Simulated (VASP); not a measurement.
Here is a VASP 6.6.1 calculation.

The input INCAR:

```
ALGO = Fast
EDIFF = 1E-7
ENCUT = 520
GGA = PS
ISIF = 2
ISMEAR = -1
LASPH = T
LCHARG = F
LREAL = F
LWAVE = F
NBANDS = 48
NELM = 60
PREC = Accurate
SIGMA = 0.05
```

KPOINTS

```
k-points
0
Gamma
  6 6 2
```

File POSCAR:

```
GaSe
1.0
    3.7420000000      0.0000000000      0.0000000000
   -1.8710000000      3.2406670610      0.0000000000
    0.0000000000      0.0000000000     15.9190000000
Se Ga
4 4
Direct
    0.6666666667      0.3333333333      0.4000000000
    0.3333333333      0.6666666667      0.9000000000
    0.6666666667      0.3333333333      0.1000000000
    0.3333333333      0.6666666667      0.6000000000
    0.6666666667      0.3333333333      0.8230000000
    0.3333333333      0.6666666667      0.3230000000
    0.6666666667      0.3333333333      0.6770000000
    0.3333333333      0.6666666667      0.1770000000
```

File KPOINTS_OPT:

```
path GMKGALHA,LM,KH
20
line-mode
reciprocal
 0.0000000000  0.0000000000  0.0000000000  G
 0.5000000000  0.0000000000  0.0000000000  M

 0.5000000000  0.0000000000  0.0000000000  M
 0.3333333333  0.3333333333  0.0000000000  K

 0.3333333333  0.3333333333  0.0000000000  K
 0.0000000000  0.0000000000  0.0000000000  G

 0.0000000000  0.0000000000  0.0000000000  G
 0.0000000000  0.0000000000  0.5000000000  A

 0.0000000000  0.0000000000  0.5000000000  A
 0.5000000000  0.0000000000  0.5000000000  L

 0.5000000000  0.0000000000  0.5000000000  L
 0.3333333333  0.3333333333  0.5000000000  H

 0.3333333333  0.3333333333  0.5000000000  H
 0.0000000000  0.0000000000  0.5000000000  A

 0.5000000000  0.0000000000  0.5000000000  L
 0.5000000000  0.0000000000  0.0000000000  M

 0.3333333333  0.3333333333  0.0000000000  K
 0.3333333333  0.3333333333  0.5000000000  H
```

Potentials or basis: VASP PAW PBE potentials, release 64 (Se, Ga_d).

The run is started by

```console
$ cat potpaw_PBE.64/Se/POTCAR potpaw_PBE.64/Ga_d/POTCAR > POTCAR
$ mpirun -np 1 vasp_std > vasp.out
```

**Question.** Estimate the largest force.

**Answer.** 1.216 eV/Å.

**Question.** Estimate the band gap along the path.

**Answer.** 1.10 eV, direct.

Forces on the atoms (eV/Å):
```
Se   0.000  0.000 -0.398
Se   0.000  0.000 -0.398
Se   0.000  0.000  0.398
Se   0.000  0.000  0.398
Ga   0.000  0.000  1.216
Ga   0.000  0.000  1.216
Ga   0.000  0.000 -1.216
Ga   0.000  0.000 -1.216
```

Caveat: the PAW data sets were made with another functional, which shifts forces and pressure a little. As with any semilocal functional, this PBEsol gap is likely too small.

The PBEsol band structure behind this (8 atoms in its input) took 12 min on one MPI rank of AMD EPYC 9R45 (Zen 5). The host was shared with other jobs, which can slow a run.
